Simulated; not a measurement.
**Calculated ⁵⁷Fe Mössbauer parameters for BaFe₂S₃**

Cell: an entry of the Crystallography Open Database (COD), taken as it stands.

Space group Cmcm (No. 63); a = 8.7835, b = 11.2190, c = 5.2860 Å.

| site | Wyckoff | site symmetry | x | y | z |
| --- | --- | --- | --- | --- | --- |
| Ba | 4c | m2m | 0.5000 | 0.1859 | 0.2500 |
| Fe | 8e | 2.. | 0.8464 | 0.0000 | 0.0000 |
| S7 | 8g | ..m | 0.7074 | 0.8768 | 0.2500 |
| S11 | 4c | m2m | 0.5000 | 0.6147 | 0.2500 |

One atom of each set is listed; the run and its k-mesh use a cell of 12 atoms with edges of 7.12, 7.12, 5.29 Å.

All values are calculated (DFT, PBE, plane waves and PAW, scalar-relativistic, collinear spin, 420 eV cutoff, Γ-centred 7×7×9 k-points, Fermi–Dirac smearing 0.05 eV), not measured. Start moments as typed (μB): 4 on each Fe, none on the rest.

Isomer shifts (against α-Fe) follow from the electron density at the nucleus, δ = α(ρ − ρ₀), with α = -0.366 mm s⁻¹ a₀³ and ρ₀ = 14904.00 a₀⁻³ from a line fitted to 10 measured compounds at this level of theory (rms miss 0.11 mm/s). ΔE_Q = ½eQV_zz(1 + η²/3)^½ with Q = 0.160 b for the 14.4 keV state. B_c is the Fermi-contact field along the atom's own moment; orbital and dipolar fields are not included.

**Question.** Give the isomer shift and quadrupole splitting and contact field of each Fe site.

**Answer.** 

```
site  atoms         first shell  ρ − ρ₀ (a₀⁻³)  δ (mm/s)  ΔE_Q (mm/s)     η  |m| (μB)  B_c (T)
  Fe      4  4 S at 2.27–2.29 Å          -1.32      0.48        -0.51  0.17      2.26    -13.7
```



The largest force is 0.5 eV/Å, so the atoms aren't at the calculated equilibrium and relaxing them would move these values. Runs of this kind can end above the lowest electronic state. The run finds no gap above 0.1 eV (a metal, or nearly one), so the gradients can move by 10 % or more with the k-mesh. Semilocal functionals can leave a metal where correlation in the d or f shell opens a gap in the real compound, and that would change the values at and beside Fe. With these PAW files V_zz is typically within 2 to 3 % of all-electron values, but misses above 10 % occur on Fe. All moments are parallel here, as the start or the cell imposes; many such compounds order antiparallel, where fields and spin densities carried over to other atoms largely cancel. The magnetic order is the one that the run reached from its start moments, not necessarily the measured one; the program found signs of a lower order. Semilocal functionals underestimate the core's spin polarisation, so contact fields of ionic iron come out too small in magnitude. On Fe B_c is a small difference of large parts, and can be wrong severalfold and even in sign.

Cost: the run behind this (12 atoms in its input) took 88 s on 4 threads of Intel Xeon 6975P-C (Granite Rapids), with a peak memory of 2.4 GiB. The command was `dft run input.yaml --threads 4 --pin off --max-ram 8192MiB --backend cpu --events-out ev --progress --plain --runs-dir out`. The host was shared, and the program was a development build.
